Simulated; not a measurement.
SrLaGaO4 (I4mm) from a database structure was relaxed with 4 functionals, cell and atoms free, the symmetry of the start kept (meshes: PBE 8×8×8, r2SCAN 8×8×8, PBEsol 8×8×8, LDA 8×8×8). Calculated for a static, non-magnetic cell.

The PBEsol result:
```
Sr La Ga O
1.0
    -1.91959    1.91959    6.23523
     1.91959   -1.91959    6.23523
     1.91959    1.91959   -6.23523
Sr La Ga O
1 1 1 4
Cartesian
  0.0000 0.0000 8.0069
  0.0000 0.0000 4.4701
  0.0000 0.0000 0.0788
  0.0000 1.9196 6.1683
  1.9196 0.0000 6.1683
  0.0000 0.0000 10.4076
  0.0000 0.0000 2.1113
```

The symmetry is I4mm (No. 107, tetragonal); a = 3.839 Å, c = 12.470 Å in the conventional setting, 13.13 Å³ an atom. Sr is surrounded by 9 O at 2.40–2.74 Å; La is surrounded by 9 O at 2.36–2.73 Å; Ga is surrounded by 6 O at 1.93–2.14 Å; O is surrounded by 2 Ga at 1.93 Å and 2 La at 2.56 Å and 2 Sr at 2.66 Å; O is surrounded by 1 Ga at 2.14 Å and 1 Sr at 2.40 Å and 4 La at 2.73 Å; O is surrounded by 1 Ga at 2.03 Å and 1 La at 2.36 Å and 4 Sr at 2.74 Å.

Problem. Order the functionals by the relaxed volume, smallest first.
A. r2SCAN
B. LDA
C. PBEsol
D. PBE

Solution. B (12.74 Å³/atom), C (13.13 Å³/atom), A (13.30 Å³/atom), D (13.65 Å³/atom).

Problem. How does the cell change with LDA?

Solution. a = 3.796 Å, c = 12.379 Å; the volume differs by -3.0 % from PBEsol's. Sr is surrounded by 9 O at 2.39–2.70 Å; La is surrounded by 9 O at 2.35–2.70 Å; Ga is surrounded by 6 O at 1.90–2.13 Å (further sites aren't listed).

Problem. What lattice does r2SCAN give?

Solution. a = 3.849 Å, c = 12.573 Å; the volume differs by +1.3 % from PBEsol's. Around Sr lie 9 O at 2.43–2.74 Å; around La lie 9 O at 2.39–2.74 Å; around Ga lie 6 O at 1.93–2.16 Å (further sites aren't listed).

Problem. Held at the r2SCAN cell, what mean stress do LDA and PBE find, and does its sign point to their own minimum?

Solution. Yes. LDA -6.66 GPa, and its relaxed volume is -4.2 % from r2SCAN's; PBE +3.82 GPa, and its relaxed volume is +2.6 % from r2SCAN's. Compression counts positive, so a positive stress asks for a larger cell.

Wall-clock times with 7 atoms in the input: LDA single point, 18 s; PBE band structure, 22 s; PBE relaxation, 87 s; LDA relaxation, 93 s; PBEsol relaxation, 96 s; r2SCAN relaxation, 2.5 min. They ran on 2 threads of AMD EPYC 7R13 (Zen 3). Launch command: `dft run input.yaml --threads 2 --pin off --max-ram 29491MiB --backend cpu --events-out ev --progress --plain --runs-dir out`. Each time covers all that its run computed. The hosts were shared, and the program was a development build.
